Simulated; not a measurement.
**Density of states of TaCo3**

```cif
data_structure
_symmetry_space_group_name_H-M 'Pm-3m'
_symmetry_Int_Tables_number 221
_cell_length_a 3.6700
_cell_length_b 3.6700
_cell_length_c 3.6700
_cell_angle_alpha 90.000
_cell_angle_beta 90.000
_cell_angle_gamma 90.000
_cell_volume 49.43
loop_
_atom_site_label
_atom_site_type_symbol
_atom_site_symmetry_multiplicity
_atom_site_Wyckoff_symbol
_atom_site_fract_x
_atom_site_fract_y
_atom_site_fract_z
_atom_site_occupancy
Ta1 Ta 1 a 0.00000 0.00000 0.00000 1
Co1 Co 3 c 0.00000 0.50000 0.50000 1
```

The runs use the primitive cell with vectors (3.670, 0.000, 0.000), (0.000, 3.670, 0.000), (0.000, 0.000, 3.670) Å, to which the k mesh refers.

Symmetry: Pm-3m, No. 221, cubic system. Conventional cell: a = 3.670 Å, b = 3.670 Å, c = 3.670 Å, α = 90.00°, β = 90.00°, γ = 90.00°. Ta (site symmetry m-3m) is surrounded by 12 Co at 2.60 Å. Around Co (site symmetry 4/mmm) lie 4 Ta at 2.60 Å and 8 Co at 2.60 Å.

The geometry is COD entry 1525075, unchecked; take it as a test cell.

No spin–orbit coupling, which matters for the heavy atoms here.

These are results of DFT, PBE, all-electron LAPW, scalar-relativistic, not measurements.

The runs use a Γ-centred 9×9×9 k mesh, Fermi–Dirac smearing of 0.08 eV, basis error target 0.5 meV/atom, spin-polarised from start moments Co2 2, Co3 2, Co4 2 μB (the moments died away, and the run ended non-magnetic).

States per eV and cell, averaged over 0.4 eV, from -8.6 to 6.8 eV, with energies (bin centres) from the Fermi level; empty bins are left out. The partial columns, the largest 4 alone, are projections on Löwdin-orthogonalised atomic shells (those that the program's projection atoms carry: the occupied ones and, for some elements, an empty d or f shell; other empty shells have no column), summed over atoms of an element. Weights on diffuse s and p shells depend on that basis and aren't pure angular character.

```json
{"E (eV)": "-8.5", "total": "0.06", "Co 3d": "0.00", "Ta 5d": "0.00", "Co 4s": "0.04", "Ta 6s": "0.02"}
{"E (eV)": "-8.1", "total": "0.17", "Co 3d": "0.00", "Ta 5d": "0.00", "Co 4s": "0.10", "Ta 6s": "0.05"}
{"E (eV)": "-7.7", "total": "0.25", "Co 3d": "0.00", "Ta 5d": "0.00", "Co 4s": "0.15", "Ta 6s": "0.08"}
{"E (eV)": "-7.3", "total": "0.32", "Co 3d": "0.00", "Ta 5d": "0.01", "Co 4s": "0.19", "Ta 6s": "0.10"}
{"E (eV)": "-6.9", "total": "0.40", "Co 3d": "0.01", "Ta 5d": "0.02", "Co 4s": "0.24", "Ta 6s": "0.12"}
{"E (eV)": "-6.5", "total": "0.50", "Co 3d": "0.02", "Ta 5d": "0.03", "Co 4s": "0.27", "Ta 6s": "0.15"}
{"E (eV)": "-6.1", "total": "0.69", "Co 3d": "0.03", "Ta 5d": "0.06", "Co 4s": "0.35", "Ta 6s": "0.22"}
{"E (eV)": "-5.7", "total": "0.70", "Co 3d": "0.05", "Ta 5d": "0.08", "Co 4s": "0.34", "Ta 6s": "0.20"}
{"E (eV)": "-5.3", "total": "0.72", "Co 3d": "0.09", "Ta 5d": "0.11", "Co 4s": "0.33", "Ta 6s": "0.17"}
{"E (eV)": "-4.9", "total": "1.63", "Co 3d": "0.39", "Ta 5d": "0.41", "Co 4s": "0.65", "Ta 6s": "0.14"}
{"E (eV)": "-4.5", "total": "3.36", "Co 3d": "1.15", "Ta 5d": "1.05", "Co 4s": "0.92", "Ta 6s": "0.17"}
{"E (eV)": "-4.1", "total": "3.33", "Co 3d": "1.34", "Ta 5d": "1.12", "Co 4s": "0.60", "Ta 6s": "0.21"}
{"E (eV)": "-3.7", "total": "3.24", "Co 3d": "1.85", "Ta 5d": "0.92", "Co 4s": "0.31", "Ta 6s": "0.11"}
{"E (eV)": "-3.3", "total": "5.27", "Co 3d": "3.77", "Ta 5d": "0.92", "Co 4s": "0.30", "Ta 6s": "0.20"}
{"E (eV)": "-2.9", "total": "6.44", "Co 3d": "4.69", "Ta 5d": "1.36", "Co 4s": "0.15", "Ta 6s": "0.09"}
{"E (eV)": "-2.5", "total": "5.05", "Co 3d": "4.04", "Ta 5d": "0.76", "Co 4s": "0.06", "Ta 6s": "0.01"}
{"E (eV)": "-2.1", "total": "6.50", "Co 3d": "5.37", "Ta 5d": "0.67", "Co 4s": "0.20", "Ta 6s": "0.03"}
{"E (eV)": "-1.7", "total": "9.27", "Co 3d": "7.88", "Ta 5d": "0.70", "Co 4s": "0.29", "Ta 6s": "0.07"}
{"E (eV)": "-1.3", "total": "11.09", "Co 3d": "9.55", "Ta 5d": "0.91", "Co 4s": "0.24", "Ta 6s": "0.09"}
{"E (eV)": "-0.9", "total": "9.37", "Co 3d": "8.34", "Ta 5d": "0.56", "Co 4s": "0.14", "Ta 6s": "0.08"}
{"E (eV)": "-0.5", "total": "8.42", "Co 3d": "7.56", "Ta 5d": "0.39", "Co 4s": "0.13", "Ta 6s": "0.14"}
{"E (eV)": "-0.1", "total": "4.15", "Co 3d": "3.82", "Ta 5d": "0.14", "Co 4s": "0.05", "Ta 6s": "0.06"}
{"E (eV)": "0.3", "total": "3.78", "Co 3d": "3.52", "Ta 5d": "0.10", "Co 4s": "0.05", "Ta 6s": "0.04"}
{"E (eV)": "0.7", "total": "0.15", "Co 3d": "0.09", "Ta 5d": "0.02", "Co 4s": "0.01", "Ta 6s": "0.01"}
{"E (eV)": "1.1", "total": "1.91", "Co 3d": "0.83", "Ta 5d": "0.73", "Co 4s": "0.12", "Ta 6s": "0.01"}
{"E (eV)": "1.5", "total": "9.09", "Co 3d": "4.29", "Ta 5d": "3.61", "Co 4s": "0.76", "Ta 6s": "0.01"}
{"E (eV)": "1.9", "total": "5.62", "Co 3d": "2.81", "Ta 5d": "2.31", "Co 4s": "0.36", "Ta 6s": "0.00"}
{"E (eV)": "2.3", "total": "1.41", "Co 3d": "0.50", "Ta 5d": "0.76", "Co 4s": "0.06", "Ta 6s": "0.00"}
{"E (eV)": "2.7", "total": "1.41", "Co 3d": "0.31", "Ta 5d": "0.89", "Co 4s": "0.07", "Ta 6s": "0.06"}
{"E (eV)": "3.1", "total": "1.72", "Co 3d": "0.27", "Ta 5d": "1.08", "Co 4s": "0.16", "Ta 6s": "0.08"}
{"E (eV)": "3.5", "total": "2.00", "Co 3d": "0.34", "Ta 5d": "1.17", "Co 4s": "0.19", "Ta 6s": "0.09"}
{"E (eV)": "3.9", "total": "1.55", "Co 3d": "0.28", "Ta 5d": "0.88", "Co 4s": "0.16", "Ta 6s": "0.04"}
{"E (eV)": "4.3", "total": "0.81", "Co 3d": "0.13", "Ta 5d": "0.37", "Co 4s": "0.11", "Ta 6s": "0.02"}
{"E (eV)": "4.7", "total": "0.63", "Co 3d": "0.09", "Ta 5d": "0.21", "Co 4s": "0.05", "Ta 6s": "0.04"}
{"E (eV)": "5.1", "total": "1.34", "Co 3d": "0.20", "Ta 5d": "0.37", "Co 4s": "0.13", "Ta 6s": "0.26"}
{"E (eV)": "5.5", "total": "1.68", "Co 3d": "0.21", "Ta 5d": "0.39", "Co 4s": "0.24", "Ta 6s": "0.26"}
{"E (eV)": "5.9", "total": "1.42", "Co 3d": "0.15", "Ta 5d": "0.27", "Co 4s": "0.23", "Ta 6s": "0.16"}
{"E (eV)": "6.3", "total": "1.19", "Co 3d": "0.10", "Ta 5d": "0.18", "Co 4s": "0.20", "Ta 6s": "0.10"}
{"E (eV)": "6.7", "total": "1.00", "Co 3d": "0.07", "Ta 5d": "0.12", "Co 4s": "0.15", "Ta 6s": "0.06"}
```

Problem. Which of the resolved shells contributes most within 0.3 eV of the Fermi level?

Solution. Co 3d, with 93 % of all states there; Ta 5d follows with 3 %.

Problem. Where is the centre of the filled Co 3d states between -14 eV and the top of the filled states?

Solution. -1.81 eV from the Fermi level.

Time and hardware: the run behind this (4 atoms in its input) took 3.8 min on one thread (processor not recorded). The program was a development build.
